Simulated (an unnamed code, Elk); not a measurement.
**ZrH: computed DOS**

Space group P4_2/mmc (No. 131). a = 3.243 Å, b = 3.243 Å, c = 4.948 Å, α = 90.00°, β = 90.00°, γ = 90.00°
```
atom  site  symmetry       x       y       z
  Zr    2c      mmm.  0.0000  0.5000  0.0000
   H    2e      -4m2  0.0000  0.0000  0.7500
```

The runs use the primitive cell with vectors (3.243, 0.000, 0.000), (0.000, 3.243, 0.000), (0.000, 0.000, 4.948) Å, to which the k mesh refers.

It takes space group P4_2/mmc (No. 131, tetragonal). Conventional cell: a = 3.243 Å, b = 3.243 Å, c = 4.948 Å, α = 90.00°, β = 90.00°, γ = 90.00°. Around Zr (site symmetry mmm) lie 4 H at 2.04 Å. Around H (site symmetry -4m2) lie 4 Zr at 2.04 Å.

The cell is COD entry 1540981, as deposited and not checked against the literature; nothing was relaxed.

Theory: DFT, PBE, all-electron APW+lo, Dirac cores, scalar-relativistic bands in Elk 11.2.3 with local patches.

The runs use a Γ-centred 7×7×5 k mesh, Fermi–Dirac smearing of 0.0272 eV, R·Kmax = 8 on the mean sphere radius, lmax = 10, no spin polarisation; the unnamed code's LAPW agrees with Elk's plain run of this crystal in finding no gap (where the two part, Elk's levels and gaps are left out).

(1) Which of the resolved shells contributes most within 0.3 eV of the Fermi level?

(2) Where is the centre of the filled Zr d states between -15 eV and the top of the filled states?

(3) Tabulate the density of states.

Results:

(1) Zr d, with 47 % of all states there; Zr p follows with 2 %.

(2) -2.09 eV from the Fermi level.

(3) States per eV and cell, averaged over 0.6 eV, from -5.5 to 3.5 eV, with energies (bin centres) from the Fermi level; empty bins are left out. The partial columns, the largest 5 alone, are parts inside the muffin-tin spheres by angular momentum, or the part between the spheres (interstitial), summed over atoms of an element.
```csv
E (eV),total,Zr d,interstitial,H s,Zr p,Zr s
-5.3,1.93,0.21,0.88,0.67,0.13,0.03
-4.8,0.89,0.07,0.41,0.31,0.07,0.01
-4.2,0.10,0.01,0.05,0.04,0.01,0.00
-3.0,0.09,0.03,0.06,0.00,0.00,0.00
-2.4,1.62,0.49,1.00,0.03,0.03,0.06
-1.9,2.95,0.94,1.79,0.05,0.07,0.08
-1.3,2.36,0.86,1.37,0.02,0.07,0.02
-0.7,2.07,0.80,1.16,0.00,0.07,0.01
-0.1,2.03,0.90,1.03,0.00,0.06,0.01
0.5,2.52,1.27,1.15,0.00,0.05,0.01
1.0,2.36,1.34,0.95,0.00,0.03,0.01
1.6,2.62,1.53,1.01,0.00,0.03,0.01
2.2,2.33,1.42,0.83,0.00,0.03,0.01
2.8,2.29,1.50,0.72,0.01,0.02,0.01
3.3,2.50,1.75,0.69,0.01,0.02,0.01
```

Wall times with 4 atoms in the input: unnamed code, 50 s on one thread of Arm Neoverse V1. The unnamed code was a development build.
